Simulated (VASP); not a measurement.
The system is K2Se.

```
K Se
1.0
     0.00000    3.87248    3.87248
     3.87248    0.00000    3.87248
     3.87248    3.87248    0.00000
K Se
2 1
Direct
  0.25000 0.25000 0.25000
  0.75000 0.75000 0.75000
  0.00000 0.00000 0.00000
```

| Item | Value |
| --- | --- |
| Program | VASP 6.6.1 |
| Task | relaxation of cell and atoms |
| Functional | PBE |
| Dispersion | D3(BJ) |
| Potentials or basis | VASP PAW PBE potentials, release 64 (K_sv, Se) |
| Cutoff | 600 eV |
| k mesh | 6 × 6 × 6 |
| Occupations | gaussian, width 0.02 eV |
| Spin | no spin polarisation |

At the start: pressure -0.8 GPa; volume 38.71 Å³/atom.

Where does the relaxation end?

Over 3 steps the energy falls by 5.0 meV/atom and the volume is 36.83 Å³/atom (-4.9 %); space group Fm-3m (No. 225, to 0.05 Å).

Step by step:
```
step  energy change (eV)  largest force (eV/Å)  pressure (GPa)  volume (Å³)
   1              0.0000                0.0000           -0.81       116.14
   2             -0.0122                0.0000           -0.37       112.87
   3             -0.0151                0.0000           -0.01       110.49
```

Final structure:
```cif
data_structure
_symmetry_space_group_name_H-M 'P 1'
_symmetry_Int_Tables_number 1
_cell_length_a 5.3862
_cell_length_b 5.3862
_cell_length_c 5.3862
_cell_angle_alpha 60.000
_cell_angle_beta 60.000
_cell_angle_gamma 60.000
_cell_volume 110.49
loop_
_atom_site_label
_atom_site_type_symbol
_atom_site_fract_x
_atom_site_fract_y
_atom_site_fract_z
_atom_site_occupancy
K1 K 0.25000 0.25000 0.25000 1
K2 K 0.75000 0.75000 0.75000 1
Se1 Se 0.00000 0.00000 0.00000 1
```

The PBE+D3(BJ) cell relaxation behind this (3 atoms in its input) needed 2 min of wall time on one MPI rank of Intel Xeon Platinum 8488C (Sapphire Rapids). Launch command: `mpirun -np 1 vasp_std > vasp.out`. The host was shared with other jobs.
